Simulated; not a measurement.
# Co3Mo (Pm-3m): a series of runs

Runs on Co3Mo. Level: PBEsol. Tasks: phonons, elastic constants.

Everything below comes from runs of the program. Logs are shortened: lines on timing, memory, paths and dates and some standing lists are left out, and cuts for length are marked.

**1. The crystal as given**

Symmetry: Pm-3m, No. 221, cubic system. Conventional cell: a = 3.563 Å, b = 3.563 Å, c = 3.563 Å, α = 90.00°, β = 90.00°, γ = 90.00°. Around Mo (site symmetry m-3m) lie 12 Co at 2.52 Å. Around Co (site symmetry 4/mmm) lie 4 Mo at 2.52 Å and 8 Co at 2.52 Å.

The cell comes from a database or a generator and needn't be the stable form of this composition.

**2. Phonons, PBEsol, collinear spin, ferromagnetic start**

input.yaml reads:

```yaml
crystal:
  lattice:
    - [3.5626663367, 0.0, 0.0]
    - [0.0, 3.5626663367, 0.0]
    - [0.0, 0.0, 3.5626663367]
  atoms:
    - { symbol: Mo, position: [0.0, 0.0, 0.0], spin: 1.0 }
    - { symbol: Co, position: [0.0, 0.5, 0.5], spin: 2.0 }
    - { symbol: Co, position: [0.5, 0.0, 0.5], spin: 2.0 }
    - { symbol: Co, position: [0.5, 0.5, 0.0], spin: 2.0 }
hamiltonian:
  xc: pbesol
  pseudopotentials: { kind: paw }
magnetization:
  spin_polarized: true
kpoints:
  mp_grid: { grid: [6, 6, 6] }
scf:
  occupations: { method: fermi_dirac, width: 0.05 }
phonons:
  method: dfpt
```

Potentials or basis: built-in PAW.

Command:

```sh
$ dft run input.yaml --threads 2 --pin off --max-ram 5632MiB --backend cpu --events-out ev --progress --plain --runs-dir out
```

Log:

```text
Warning: RAYON_NUM_THREADS=2 ignored (pool sized by the plan → 2); use --threads N
zone centre: on kpoints.mp_grid the ground state, and the responses unless they are solved on pairs of k-points, stand on 64 of the mesh's 216 k-points, reduced under 8 symmetry operations, with k and −k counted as one. Each operation leaves every solved displacement unchanged or reverses it
Engine: dft, aarch64-unknown-linux-gnu
Pseudopotentials: kind: paw
Pseudopotential: Mo, paw, valence charge 14, recommended cutoff 420 eV (normal), Mo.paw
Pseudopotential: Co, paw, valence charge 17, recommended cutoff 420 eV (normal), Co.paw
Functional definition: PBEsol
  exchange = pbesol_x
  correlation = pbesol_c
Crystal: 4 atoms, lattice volume = 45.219 Å³
Basis set: ecut = 420 eV, 895 PW (Γ), exchange–correlation on 48×48×48 points (8 copies of the dense FFT grid, shifted against one another)
Bands: 44, of which v1, the nominal top of the filled ones, is band 33 counted from 1 (32 counted from 0)
Symmetry: 48 space group operations
Space group: Pm-3m (ITA 221), of the structure as read, at distance tolerance 3.6e-5 Å
Magnetic group: BNS 221.92 (UNI 1594), of the structure as read, at distance tolerance 3.6e-5 Å
k-points: 20 of 216
Non-local potential: Mo, projectors of the file, l = 0: 3, l = 1: 2, l = 2: 2, l = 3: 1
Non-local potential: Co, projectors of the file, l = 0: 3, l = 1: 2, l = 2: 3, l = 3: 1
PAW form: soft (Blöchl's): semilocal exchange-correlation on the pseudo side does not see the compensation charge
PAW frozen core: Mo, regenerated for the run's functional, and the local potential with it (the file was generated under x = pbe(κ = 0.804, μ = 0.2195149727645171), c = pbe(β = 0.06672455060314922))
PAW frozen core: Co, regenerated for the run's functional, and the local potential with it (the file was generated under x = pbe(κ = 0.804, μ = 0.2195149727645171), c = pbe(β = 0.06672455060314922))
PAW one-centre angular grid: Mo, 590 points (default); XC on 64 Gauss nodes
PAW one-centre angular grid: Co, 590 points (default); XC on 64 Gauss nodes
Initial density: superposition of atomic densities (chi_scale 0.1, normalization cell)
Starting moments: Σ|m| = 7 μB on 4 of 4 sites
Initial wavefunctions: pseudopotential atomic-orbital guess
Functional: x = pbesol(κ = 0.804, μ = 0.12345679012345678), c = pbesol(β = 0.046)
[... 20 lines left out ...]
SCF iter   7: F=—  HF=-20176.652017 eV  |F-HF|=—  |Δ(HF+E_count)|=  3.64e-12  Δρ=1.05e-7 (↑1.04e-7 ↓1.05e-7)  dr2=1.07e-11  dr2_m=8.27e-15  M=0.340 μB ∫|m|=0.532 μB  β_m=0.94  ethr=1.00e-12  ⟨swp⟩=4.0  Hψ=15983  notcnv=0
SCF iter   8: F=-20176.652017 eV  HF=-20176.652017 eV  |F-HF|=0.00e0  |Δ(HF+E_count)|=    0.00e0  Δρ=5.20e-8 (↑4.63e-8 ↓5.20e-8)  dr2=2.08e-12  dr2_m=4.78e-15  M=0.340 μB ∫|m|=0.532 μB  ethr=1.00e-12  ⟨swp⟩=3.0  Hψ=18045  notcnv=0
SCF 3 converged in 8 iterations: F = -20176.652017 eV  dr2 = 2.08e-12
DFPT response loops at Γ: preconditioner auto → Kerker (q_TF=auto, 2.898 Å⁻¹) (partly filled bands, converged f_vac=0.000); β = 1.00, the filter's whole step (`scf.mixing.beta` (0.30) is not read by the response loops under this deck's `scf.mixing.preconditioner`; to damp them name `kerker` or `kerker_dos`, under which they read `scf.mixing.beta`, and type it under 1.00, their step now; both keys bind the ground state too); Broyden in place of MSR1
SCF converged after 8 iterations
Magnetization: 0.3402 μB (32.6701 up, 32.3299 down)
Absolute magnetization: 0.5321 μB (∫|ρ↑−ρ↓|, with the PAW one-centre terms)
Spin contamination: 0.0106 ħ² per cell (⟨S²⟩ above its minimum at these occupations)
Per-site moments (μB) at R_I (Å): [(-0.05293352246488688, 1.0391640293865623), (0.14414064803283422, 1.0391640293865623), (0.14414064803283394, 1.0391640293865623), (0.14414064803283394, 1.0391640293865623)]
Free energy (F): -20176.652017 eV
Harris-Foulkes:  -20176.652017 eV  (|F-HF|=0.00e0)
Internal energy: -20176.621333 eV  (E = F + TS)
E sigma→0 (E₀):  -20176.636675 eV
Entropy (-TS):   -0.030684 eV (-7.671 meV/atom)
Fermi energy:    20.816243 eV
--- Per-component energies (eV) ---
  E_band       = -685.656769
  E_kinetic    = 1812.658275
  E_local      = -9307.509367  (includes V_loc(G=0)·N_el)
  E_nonlocal   = 1507.148224
  E_hartree    = 3877.397811
  E_xc         = -659.238228
  E_vxc        = -846.803839  (∫ρ·V_xc dr)
  E_paw        = -7590.319045  (= ΣΔE_a)
  E_vpaw       = -1605.945737  (= ΣTr[D̂ρ^β])
  E_aug_tail   = 0.000205  (compensation charges beyond the density's cutoff)
  E_ewald      = -9817.533765
  E_core_change = 0.774557  (= ΣΔE_core)
  E_smearing   = -0.030684  (= −TS)
  E_closure    = -0.000000  (closes the sum)
  Σ components = -20176.652017   (vs F -20176.652017, Δ=0.00e0)
--- Band table (eV; the first three rows and the last of 128) ---
  k-point 0 ↑: bands = ["-74.0358", "-73.9877", "-73.9877", "-40.4948", "-37.5357", "-37.5357", "-37.5357", "-37.4475", "-37.4475", "-37.4475", "-37.3007", "-37.3007", "-37.3007", "-14.5874", "-14.5874", "-14.5874", "11.9884", "14.9479", "14.9479", "16.2053", "16.2053", "16.2053", "16.4583", "18.8134", "18.8134", "18.8134", "20.2551", "20.2551", "20.7732", "21.0726", "21.0726", "21.0726", "22.4184", "22.4184", "23.5120", "23.5120", "23.5120", "23.7025", "23.7025", "23.7025"]
  k-point 1 ↑: bands = ["-74.0329", "-73.9905", "-73.9877", "-40.4969", "-37.5285", "-37.5285", "-37.5220", "-37.4498", "-37.4498", "-37.4482", "-37.3116", "-37.3055", "-37.3055", "-14.6117", "-14.5887", "-14.5887", "12.3848", "15.1754", "15.2011", "16.3545", "16.3968", "16.3968", "16.5969", "18.6264", "18.9458", "18.9458", "20.0921", "20.2951", "20.4326", "20.4326", "20.6142", "21.0730", "21.6754", "22.2073", "22.2102", "22.2102", "23.1121", "23.4791", "25.5347", "25.5347"]
  k-point 2 ↑: bands = ["-74.0255", "-73.9978", "-73.9876", "-40.5010", "-37.5107", "-37.5107", "-37.4891", "-37.4570", "-37.4570", "-37.4495", "-37.3389", "-37.3157", "-37.3157", "-14.6601", "-14.5913", "-14.5913", "13.4659", "15.5601", "15.7217", "16.7658", "16.9569", "16.9569", "16.9592", "18.1377", "19.1412", "19.1412", "19.3510", "19.3510", "19.6443", "20.1102", "20.1495", "20.4243", "21.0739", "21.1837", "21.1837", "21.8158", "22.2684", "23.4180", "27.7574", "27.7574"]
  k-point 63 ↓: bands = ["-73.8275", "-73.8275", "-73.8275", "-40.5227", "-37.3920", "-37.3920", "-37.3920", "-37.3394", "-37.2150", "-37.2150", "-37.2150", "-37.0847", "-37.0847", "-14.6880", "-14.6880", "-14.6880", "15.1869", "15.1869", "15.1869", "16.5930", "18.7814", "18.7814", "18.8052", "18.8052", "18.8052", "18.9663", "18.9663", "18.9663", "20.2183", "21.0277", "21.0277", "21.0277", "21.2844", "21.2844", "21.2844", "22.2819", "22.2819", "22.2819", "22.9022", "22.9022"]
--- Phonons (Γ-DFPT): 3 representative perturbations + reference, on 64 of 216 k-points (Σ response iterations 9) ---
  k mesh reduced under 8 symmetry operations, with k and −k counted as one. Each operation leaves every solved displacement unchanged or reverses it
  ASR residual: 1.106e-3 → 0.000e0 eV/Å²; symmetrization residual: 7.241e-6 eV/Å²
  ASR residual per site (eV/Å²): 1.04e-3 1.11e-3 1.11e-3 1.11e-3
  Γ frequencies (cm⁻¹): 0.00 0.00 0.00 166.42 166.42 166.42 198.17 198.17 198.17 241.80 241.80 241.80
  non-analytic LO–TO correction: not included (Born effective charges unavailable; polar crystals: no LO–TO splitting at Γ)
```

It took 71 s on 2 threads of Arm Neoverse V1, shared host; peak memory 0.96 GiB.

What came out:

```yaml
Free_energy: -20176.6520 eV
Band_gap_on_the_k_mesh: none (metal or under the smearing width)
Net_moment: 0.34 μB per cell
Absolute_moment: 0.53 μB per cell
Site_moments: Mo -0.05; Co +0.14 μB
Highest_phonon_frequency_at_Γ: 242 cm⁻¹
```

Levels at points of the mesh, in eV from the Fermi level:
Spin up:
| k point | band 30 | band 31 | band 32 | band 33 | band 34 | band 35 | band 36 | band 37 |
| --- | --- | --- | --- | --- | --- | --- | --- | --- |
| (0.00, 0.00, 0.00) | 0.26 | 0.26 | 0.26 | 1.60 | 1.60 | 2.70 | 2.70 | 2.70 |
| (0.00, 0.00, -0.50) | -1.11 | -1.05 | -0.34 | -0.22 | -0.22 | 0.26 | 0.82 | 0.96 |
| (0.00, -0.50, 0.00) | -1.11 | -1.05 | -0.34 | -0.22 | -0.22 | 0.26 | 0.82 | 0.96 |
| (0.00, -0.50, -0.50) | -1.24 | -1.24 | -1.01 | -0.81 | 0.34 | 0.34 | 0.49 | 1.77 |
| (-0.50, 0.00, 0.00) | -1.11 | -1.05 | -0.34 | -0.22 | -0.22 | 0.26 | 0.82 | 0.96 |
| (-0.50, 0.00, -0.50) | -1.24 | -1.24 | -1.01 | -0.81 | 0.34 | 0.34 | 0.49 | 1.77 |
| (-0.50, -0.50, 0.00) | -1.24 | -1.24 | -1.01 | -0.81 | 0.34 | 0.34 | 0.49 | 1.77 |
| (-0.50, -0.50, -0.50) | 0.02 | 0.02 | 0.02 | 0.48 | 0.48 | 0.48 | 1.36 | 1.36 |
Spin down:
```tsv
k point	band 30	band 31	band 32	band 33	band 34	band 35	band 36	band 37
(0.00, 0.00, 0.00)	0.47	0.47	0.47	1.67	1.67	2.72	2.72	2.72
(0.00, 0.00, -0.50)	-0.97	-0.92	-0.22	-0.14	-0.14	0.47	0.91	0.93
(0.00, -0.50, 0.00)	-0.97	-0.92	-0.22	-0.14	-0.14	0.47	0.91	0.93
(0.00, -0.50, -0.50)	-1.14	-1.14	-0.90	-0.61	0.42	0.42	0.44	1.91
(-0.50, 0.00, 0.00)	-0.97	-0.92	-0.22	-0.14	-0.14	0.47	0.91	0.93
(-0.50, 0.00, -0.50)	-1.14	-1.14	-0.90	-0.61	0.42	0.42	0.44	1.91
(-0.50, -0.50, 0.00)	-1.14	-1.14	-0.90	-0.61	0.42	0.42	0.44	1.91
(-0.50, -0.50, -0.50)	0.21	0.21	0.21	0.47	0.47	0.47	1.47	1.47
```

Phonon frequencies in cm⁻¹ (negative: imaginary):
| q point | frequencies |
| --- | --- |
| (0.000, 0.000, 0.000) | 0 0 0 166 166 166 198 198 198 242 242 242 |

Caveat: the PAW data sets come from PBE, with cores solved anew for the run's functional, which leaves a small shift of forces and pressure.

**3. Elastic constants, PBEsol, collinear spin, ferromagnetic start**

Edit input.yaml of step 2 so:

```diff
@@ -19,3 +19,7 @@
   occupations: { method: fermi_dirac, width: 0.05 }
-phonons:
-  method: dfpt
+output:
+  forces: true
+  stress: true
+elastic:
+  mode: clamped_ion
+  stencil: two_point
```

Potentials or basis: built-in PAW.

Command:

```sh
$ dft run input.yaml --threads 2 --pin off --max-ram 5632MiB --backend cpu --events-out ev --progress --plain --runs-dir out
```

Wall time 49 s (2 threads of Arm Neoverse V1, shared host); peak memory 0.47 GiB.

It converged, with:

```
Free energy                                 : -20176.6520 eV
Pressure                                    : -5.0 GPa
Band gap on the k mesh                      : none (metal or under the smearing width)
Net moment                                  : 0.34 μB per cell
Absolute moment                             : 0.53 μB per cell
Site moments                                : Mo -0.05; Co +0.14 μB
Clamped-ion elastic constants C11, C12, C44 : 418, 191, 186 GPa
Voigt bulk modulus                          : 266 GPa
```

Levels at points of the mesh, in eV from the Fermi level:
Spin up:
```
              k point  band 29  band 30  band 31  band 32  band 33  band 34  band 35  band 36  band 37  band 38
   (0.00, 0.00, 0.00)    -0.04     0.26     0.26     0.26     1.60     1.60     2.70     2.70     2.70     2.89
  (0.00, 0.00, -0.50)    -1.11    -1.11    -1.05    -0.34    -0.22    -0.22     0.26     0.82     0.96     2.57
 (0.00, -0.50, -0.50)    -1.43    -1.24    -1.24    -1.01    -0.81     0.34     0.34     0.49     1.77     1.77
(-0.50, -0.50, -0.50)    -0.60     0.02     0.02     0.02     0.48     0.48     0.48     1.36     1.36     1.36
```
Spin down:
| k point | band 30 | band 31 | band 32 | band 33 | band 34 | band 35 |
| --- | --- | --- | --- | --- | --- | --- |
| (0.00, 0.00, 0.00) | 0.47 | 0.47 | 0.47 | 1.67 | 1.67 | 2.72 |
| (0.00, 0.00, -0.50) | -0.97 | -0.92 | -0.22 | -0.14 | -0.14 | 0.47 |
| (0.00, -0.50, -0.50) | -1.14 | -1.14 | -0.90 | -0.61 | 0.42 | 0.42 |
| (-0.50, -0.50, -0.50) | 0.21 | 0.21 | 0.21 | 0.47 | 0.47 | 0.47 |

Elastic tensor in Voigt notation (GPa, ions clamped, in the Cartesian axes of the cell as first typed):
```
418 191 191   0   0   0
191 418 191   0   0   0
191 191 418   0   0   0
  0   0   0 186   0   0
  0   0   0   0 186   0
  0   0   0   0   0 186
```

Caveat: the cell is more than 3 GPa from zero pressure, which shifts response properties; elastic constants of metals need much finer meshes, so these are rough; the PAW data sets come from PBE, with cores solved anew for the run's functional, which leaves a small shift of forces and pressure.
